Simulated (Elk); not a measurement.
Band table of CdAg

```
cell (Å)
  3.3300 0.0000 0.0000
  0.0000 3.3300 0.0000
  0.0000 0.0000 3.3300
atom  nuclear charge  fractional position
  1  48.00  0.5000 0.5000 0.5000
  2  47.00  0.0000 0.0000 0.0000
```

The cell is entry 9008796 of the Crystallography Open Database, unrelaxed.

Level of theory: DFT with PBE, scalar-relativistic, in Elk 11.2.3 (with local patches); a Γ-centred 9×9×9 k mesh, Fermi–Dirac smearing of 0.054 eV, R·Kmax = 7.5, lmax = 8, sphere radii Cd 2.58, Ag 2.58 bohr, no spin polarisation. all-electron APW+lo with Dirac cores.

Elk's basis wasn't converged run by run.

Path points, in fractions of the reciprocal vectors: Γ (0.000, 0.000, 0.000), X (0.000, 0.500, 0.000), M (0.500, 0.500, 0.000), R (0.500, 0.500, 0.500). The distance column jumps between branches of the path. Levels in eV from the Fermi level; bands 8 to 25, counted from the lowest band of the run. The gap is zero.

```
# k(1/Å) point b8 b9 b10 b11 b12 b13 b14 b15 b16 b17 b18 b19 b20 b21 b22 b23 b24 b25
0.000 Γ -9.49 -9.49 -8.88 -8.78 -8.78 -8.78 -5.27 -5.27 -4.37 -4.37 -4.37 4.96 4.96 4.96 9.59 10.71 10.71 17.55
0.157 - -9.47 -9.45 -8.79 -8.79 -8.77 -8.77 -5.29 -5.25 -4.42 -4.42 -4.38 4.10 5.16 5.16 9.90 10.74 11.43 16.95
0.314 - -9.44 -9.36 -8.81 -8.81 -8.75 -8.44 -5.33 -5.18 -4.56 -4.56 -4.41 2.43 5.71 5.71 10.07 10.81 13.47 15.82
0.472 - -9.38 -9.24 -8.84 -8.84 -8.72 -7.91 -5.39 -5.08 -4.73 -4.73 -4.46 0.67 6.57 6.57 10.21 10.94 14.72 15.40
0.629 - -9.32 -9.12 -8.88 -8.88 -8.69 -7.20 -5.45 -4.97 -4.90 -4.90 -4.51 -0.97 7.69 7.69 10.46 11.13 13.75 13.75
0.786 - -9.28 -9.03 -8.91 -8.91 -8.67 -6.46 -5.50 -5.01 -5.01 -4.86 -4.54 -2.31 9.00 9.00 10.90 11.34 12.09 12.09
0.943 X -9.26 -9.00 -8.92 -8.92 -8.66 -6.08 -5.52 -5.05 -5.05 -4.77 -4.56 -2.94 10.28 10.28 10.70 10.70 11.46 11.48
1.101 - -9.25 -8.97 -8.97 -8.93 -8.69 -5.96 -5.47 -5.33 -5.01 -4.54 -4.41 -2.91 8.62 9.12 10.33 10.81 11.49 12.28
1.258 - -9.22 -9.11 -8.96 -8.88 -8.77 -5.65 -5.63 -5.33 -4.89 -4.53 -3.87 -2.79 6.64 7.14 10.50 11.11 11.56 12.27
1.415 - -9.27 -9.22 -9.01 -8.89 -8.72 -5.84 -5.32 -5.03 -4.75 -4.51 -3.25 -2.59 4.80 5.28 10.75 11.58 11.66 12.17
1.572 - -9.42 -9.23 -9.05 -9.00 -8.56 -5.96 -5.14 -4.61 -4.59 -4.49 -2.57 -2.25 3.19 3.64 11.04 11.77 12.05 12.15
1.730 - -9.52 -9.24 -9.09 -9.07 -8.44 -6.02 -5.03 -4.51 -4.48 -4.25 -1.89 -1.80 1.92 2.35 11.28 11.86 11.94 12.69
1.887 M -9.54 -9.25 -9.10 -9.10 -8.39 -6.02 -4.98 -4.47 -4.47 -4.12 -1.53 -1.53 1.36 1.80 11.38 11.90 11.90 12.94
2.044 - -9.52 -9.24 -9.08 -9.07 -8.44 -6.02 -5.02 -4.52 -4.47 -4.24 -2.29 -1.29 1.56 2.59 11.22 11.78 12.04 12.80
2.201 - -9.42 -9.24 -9.05 -9.00 -8.56 -6.01 -5.13 -4.62 -4.48 -4.46 -3.52 -0.67 1.70 4.43 10.44 11.49 12.44 13.06
2.358 - -9.29 -9.24 -9.01 -8.90 -8.74 -6.17 -5.26 -4.73 -4.73 -4.48 -4.45 0.18 1.90 6.59 9.29 11.18 13.10 13.87
2.515 - -9.26 -9.14 -8.94 -8.93 -8.81 -6.76 -5.29 -4.92 -4.87 -4.79 -4.43 1.16 2.23 8.11 8.92 10.92 13.98 15.03
2.672 - -9.32 -9.13 -9.01 -8.89 -8.76 -7.52 -5.28 -5.07 -4.85 -4.76 -4.42 2.21 2.72 7.01 10.61 11.47 14.56 15.09
2.829 - -9.39 -9.30 -8.90 -8.84 -8.75 -8.16 -5.28 -5.17 -4.66 -4.64 -4.40 3.28 3.39 6.08 10.50 12.95 13.22 13.89
2.986 - -9.45 -9.42 -8.83 -8.80 -8.76 -8.61 -5.28 -5.24 -4.49 -4.49 -4.38 4.18 4.24 5.39 10.29 11.47 11.63 16.07
3.143 - -9.48 -9.48 -8.85 -8.78 -8.78 -8.78 -5.27 -5.27 -4.39 -4.38 -4.37 4.85 4.87 5.01 9.73 10.76 10.82 17.39
3.221 Γ -9.49 -9.49 -8.88 -8.78 -8.78 -8.78 -5.27 -5.27 -4.37 -4.37 -4.37 4.96 4.96 4.96 9.59 10.71 10.71 17.55
3.299 - -9.48 -9.48 -8.85 -8.78 -8.78 -8.78 -5.27 -5.27 -4.39 -4.38 -4.38 4.90 4.92 4.92 9.73 10.79 10.79 17.44
3.454 - -9.43 -9.43 -8.80 -8.80 -8.80 -8.61 -5.26 -5.26 -4.52 -4.42 -4.42 4.49 4.60 4.60 10.75 11.36 11.36 16.48
3.610 - -9.34 -9.34 -8.84 -8.84 -8.83 -8.17 -5.23 -5.23 -4.70 -4.50 -4.50 4.00 4.11 4.11 12.37 12.37 12.39 14.90
3.766 - -9.22 -9.22 -8.90 -8.90 -8.89 -7.57 -5.16 -5.16 -4.78 -4.61 -4.61 3.58 3.58 3.58 13.10 13.10 13.70 13.80
3.921 - -9.07 -9.07 -9.00 -8.97 -8.97 -6.92 -5.07 -5.07 -4.73 -4.73 -4.60 3.12 3.12 3.26 11.48 11.51 11.51 15.33
4.077 - -9.13 -9.05 -9.05 -8.91 -8.91 -6.42 -5.08 -5.08 -4.74 -4.74 -3.97 2.78 2.78 3.02 9.43 9.97 9.97 15.36
4.233 - -9.24 -9.12 -9.12 -8.76 -8.76 -6.11 -5.25 -5.25 -4.58 -4.58 -2.88 2.62 2.62 2.86 7.65 8.54 8.54 13.20
4.388 - -9.29 -9.18 -9.18 -8.62 -8.62 -5.95 -5.46 -5.46 -4.40 -4.40 -1.47 2.67 2.67 2.75 6.21 7.23 7.23 10.80
4.544 - -9.30 -9.22 -9.22 -8.49 -8.49 -5.87 -5.65 -5.65 -4.24 -4.24 0.15 2.70 2.95 2.95 5.14 6.06 6.06 8.45
4.699 - -9.28 -9.25 -9.25 -8.40 -8.40 -5.85 -5.79 -5.79 -4.13 -4.13 1.81 2.81 3.44 3.44 4.50 5.03 5.03 6.22
4.855 R -9.26 -9.26 -9.26 -8.37 -8.37 -5.84 -5.84 -5.84 -4.09 -4.09 2.36 4.07 4.07 4.07 4.23 4.23 4.23 4.31
5.012 - -9.27 -9.25 -9.25 -8.42 -8.39 -5.85 -5.79 -5.79 -4.15 -4.11 1.95 2.49 3.24 4.21 4.32 4.36 5.74 6.00
5.169 - -9.31 -9.23 -9.22 -8.55 -8.44 -5.86 -5.67 -5.63 -4.30 -4.18 0.79 0.98 3.40 4.59 4.60 4.62 7.54 7.97
5.326 - -9.33 -9.19 -9.16 -8.72 -8.53 -5.86 -5.51 -5.44 -4.52 -4.28 -0.43 -0.32 3.98 5.01 5.05 5.26 9.48 10.06
5.483 - -9.32 -9.14 -9.07 -8.88 -8.64 -5.83 -5.35 -5.29 -4.77 -4.39 -1.55 -1.38 4.81 5.63 5.70 6.10 11.51 12.21
5.640 - -9.25 -9.08 -9.02 -8.96 -8.75 -5.75 -5.29 -5.23 -5.01 -4.49 -2.53 -2.16 5.84 6.47 6.54 7.11 13.42 14.21
5.797 - -9.15 -9.14 -9.01 -8.87 -8.83 -5.63 -5.52 -5.24 -5.14 -4.53 -3.38 -2.63 7.06 7.54 7.55 8.23 14.34 15.02
5.954 - -9.22 -9.02 -8.95 -8.95 -8.73 -5.84 -5.43 -5.41 -5.08 -4.54 -4.09 -2.85 8.44 8.72 8.83 9.43 13.33 13.40
6.111 - -9.26 -9.00 -8.93 -8.92 -8.67 -6.05 -5.50 -5.15 -5.05 -4.64 -4.55 -2.93 9.86 9.93 10.25 10.49 11.84 11.91
6.189 X -9.26 -9.00 -8.92 -8.92 -8.66 -6.08 -5.52 -5.05 -5.05 -4.77 -4.56 -2.94 10.28 10.28 10.70 10.70 11.46 11.48
7.523 R -9.26 -9.26 -9.26 -8.37 -8.37 -5.84 -5.84 -5.84 -4.09 -4.09 2.36 4.07 4.07 4.07 4.23 4.23 4.23 4.31
7.669 - -9.27 -9.25 -9.25 -8.43 -8.37 -5.85 -5.79 -5.79 -4.16 -4.09 2.17 2.90 2.90 3.32 4.66 5.32 5.47 5.47
7.814 - -9.32 -9.23 -9.23 -8.58 -8.38 -5.88 -5.64 -5.64 -4.32 -4.10 1.73 1.73 1.86 2.70 5.66 6.66 6.83 6.83
7.959 - -9.38 -9.19 -9.19 -8.78 -8.38 -5.93 -5.40 -5.40 -4.53 -4.11 0.67 0.67 1.62 2.28 6.98 8.20 8.22 8.22
8.104 - -9.45 -9.15 -9.15 -8.99 -8.38 -5.97 -5.09 -5.09 -4.73 -4.11 -0.27 -0.27 1.47 2.02 8.48 9.60 9.60 9.86
8.249 - -9.51 -9.15 -9.12 -9.12 -8.39 -6.00 -4.89 -4.75 -4.75 -4.12 -1.02 -1.02 1.39 1.87 10.02 10.87 10.87 11.50
8.394 - -9.54 -9.24 -9.10 -9.10 -8.39 -6.02 -4.97 -4.51 -4.51 -4.12 -1.46 -1.46 1.36 1.81 11.19 11.76 11.76 12.74
8.467 M -9.54 -9.25 -9.10 -9.10 -8.39 -6.02 -4.98 -4.47 -4.47 -4.12 -1.53 -1.53 1.36 1.80 11.38 11.90 11.90 12.94
```

Timing: the Elk run behind this (2 atoms in its input) took 21 s of wall time on one thread of Arm Neoverse V1. Launch command: `OMP_NUM_THREADS=1 elk`. The host was shared with other jobs.
